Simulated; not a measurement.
# Ce3Al4Si6, one structure, two calculations

Cell: a Materials Project structure (computed, not necessarily an observed phase), atoms as given.

```cif
data_Ce3Al4Si6
_symmetry_space_group_name_H-M 'P-3m1'
_symmetry_Int_Tables_number 164
_cell_length_a 4.1625
_cell_length_b 4.1625
_cell_length_c 17.6716
_cell_angle_alpha 90.000
_cell_angle_beta 90.000
_cell_angle_gamma 120.000
loop_
_atom_site_label
_atom_site_type_symbol
_atom_site_symmetry_multiplicity
_atom_site_Wyckoff_symbol
_atom_site_fract_x
_atom_site_fract_y
_atom_site_fract_z
Ce1 Ce 2 c 0.0000 0.0000 0.8908
Ce3 Ce 1 b 0.0000 0.0000 0.5000
Al4 Al 2 d 0.3333 0.6667 0.2526
Al6 Al 2 d 0.3333 0.6667 0.6404
Si8 Si 2 d 0.3333 0.6667 0.0021
Si9 Si 2 d 0.6667 0.3333 0.2153
Si11 Si 2 d 0.6667 0.3333 0.6025
```

One atom of each set is listed.

First run. Method: Kohn–Sham DFT, PBE, plane waves and PAW, scalar-relativistic, 420 eV cutoff, Γ-centred 8×8×2 k-points, Fermi–Dirac smearing 0.02 eV.

```
site  V_zz (10²¹ V/m²)     η
 Ce1             -1.25  0.00
 Ce3              2.44  0.00
 Al4            -0.085  0.00
 Al6             -0.34  0.00
 Si8             -2.73  0.00
 Si9             -0.13  0.00
Si11             -0.17  0.00
```

Second run. The same atoms and settings, except that the mesh is 9×9×2 and the Fermi–Dirac smearing is 0.05 eV.

Q: What does the second run give?

A: 

```json
{"site": "Ce1", "V_zz": "-1.16", "η": "0.00", "change of V_zz": "+0.09"}
{"site": "Ce3", "V_zz": "2.07", "η": "0.00", "change of V_zz": "-0.37"}
{"site": "Al4", "V_zz": "-0.063", "η": "0.00", "change of V_zz": "+0.02"}
{"site": "Al6", "V_zz": "-0.31", "η": "0.00", "change of V_zz": "+0.03"}
{"site": "Si8", "V_zz": "-2.77", "η": "0.00", "change of V_zz": "-0.04"}
{"site": "Si9", "V_zz": "-0.089", "η": "0.00", "change of V_zz": "+0.04"}
{"site": "Si11", "V_zz": "-0.18", "η": "0.00", "change of V_zz": "-0.01"}
```

The largest change of V_zz is on Ce3, from 2.44 to 2.07. In per cent, |V_zz| changes by -15 on Ce, +1 on Si (all sites that start above 2).

Without spin–orbit coupling the gradients at and beside Ce can be off by some per cent, at some sites by more. Semilocal functionals can leave a metal where correlation in the d or f shell opens a gap in the real compound, and that would change the values at and beside Ce.

Of two timed runs behind this (inputs of 13 atoms), the shorter took 37 s of wall time and the longer 43 s, on one thread of Arm Neoverse V1. Launch command: `dft run input.yaml --threads 1 --pin off --max-ram 2560MiB --backend cpu --events-out ev --progress --plain --runs-dir out`. The hosts were shared with other jobs. The program was a development build.
